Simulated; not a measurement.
## Bands of SnP

```yaml
crystal:
  lattice:
    - [-1.92034, 1.92034, 3.03504]
    - [1.92034, -1.92034, 3.03504]
    - [1.92034, 1.92034, -3.03504]
  atoms:
    - { symbol: Sn, position: [0.00061, 0.00061, 0.00000] }
    - { symbol: P, position: [0.57139, 0.57139, 0.00000] }
```

Atoms are numbered in the order listed.

The cell is the one relaxed in the Materials Project (mp-7526), not relaxed further here; entries there can be hypothetical.

No spin–orbit coupling, which matters for the heavy atoms here.

Method: DFT, r2SCAN, all-electron LAPW, scalar-relativistic.

Settings: a Γ-centred 12×12×12 k mesh, Fermi–Dirac smearing of 0.08 eV, basis error target 0.5 meV/atom, no spin polarisation.

Points in fractions of the reciprocal vectors of this cell: Γ (0, 0, 0), X (0, 0, 0.5), P (0.25, 0.25, 0.25), N (0, 0.5, 0), M (0.5, 0.5, -0.5), S (0.35, 0.65, -0.35), S0 (-0.35, 0.35, 0.35). The path joins them by straight lines in the order Γ–X–P–N–Γ–M–S–S0–Γ; legs that retrace an earlier one aren't tabulated. Energies are in eV from the Fermi level.

Problem. List the levels at S0 between -8 and 3 eV.

Solution. -5.46, -2.47, -0.29.

Problem. List the levels at N between -8 and 3 eV.

Solution. -2.23, -0.98, 0.86, 1.86, 2.26.

Problem. List the levels at P between -8 and 3 eV.

Solution. -6.79, -5.47 (×2), -0.70, 2.79.

Problem. What is the band gap?

Solution. none: with an odd electron count and no spin polarisation the bands can't all be full, a metal in this set-up (spin order or a larger cell could open a gap).

Timing: the run behind this (2 atoms in its input) took 61 s of wall time on one thread (processor not recorded). The program was a development build.
